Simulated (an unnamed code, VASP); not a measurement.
**One calculation of AlCo, two programs**

```xyz
2
Lattice="2.9468 0.0000 0.0000 0.0000 2.9468 0.0000 0.0000 0.0000 2.9468" Properties=species:S:1:pos:R:3 pbc="T T T"
Al    1.4734    1.4734    1.4734
Co    0.0000    0.0000    0.0000
```

Alike in both runs: task relaxation of cell and atoms; functional PBE; k mesh 6 × 6 × 6; occupations gaussian, width 0.1 eV; collinear spin.

|  | VASP | unnamed code |
| --- | --- | --- |
| version | VASP 6.6.1 | unnamed code |
| potentials or method | VASP PAW PBE potentials, release 64 (Al, Co) | scalar-relativistic, plane waves, PAW |
| plane-wave cutoff (eV) | 600 | 420 |
| valence electrons in the cell | 12 | 20 |

VASP gave:

```
gap on the k mesh at the Fermi level, each at its own relaxed structure (eV) : none
net moment per atom (μB)                                                     : 0.00
size of the moment on the site where the two differ most (μB)                : 0.00
relaxed volume (Å³/atom)                                                     : 11.62
relaxed cell length with the largest relative difference (Å)                 : 2.853
energy change over the relaxation (meV/atom)                                 : -57
```

Problem. What did the unnamed code give for the same quantities?

Solution. gap on the k mesh at the Fermi level, each at its own relaxed structure (eV): none; net moment per atom (μB): 0.12; size of the moment on the site where the two differ most (μB): 0.30; relaxed volume (Å³/atom): 11.65; relaxed cell length with the largest relative difference (Å): 2.856; energy change over the relaxation (meV/atom): -53.

The net moments differ so much that the two runs ended in different magnetic states, which moves the other rows too. Site moments also hang on the region over which each program counts them. A gap of «none» marks a metal or a gap that the smearing closes. The two sets of potentials don't hold the same shells in valence.
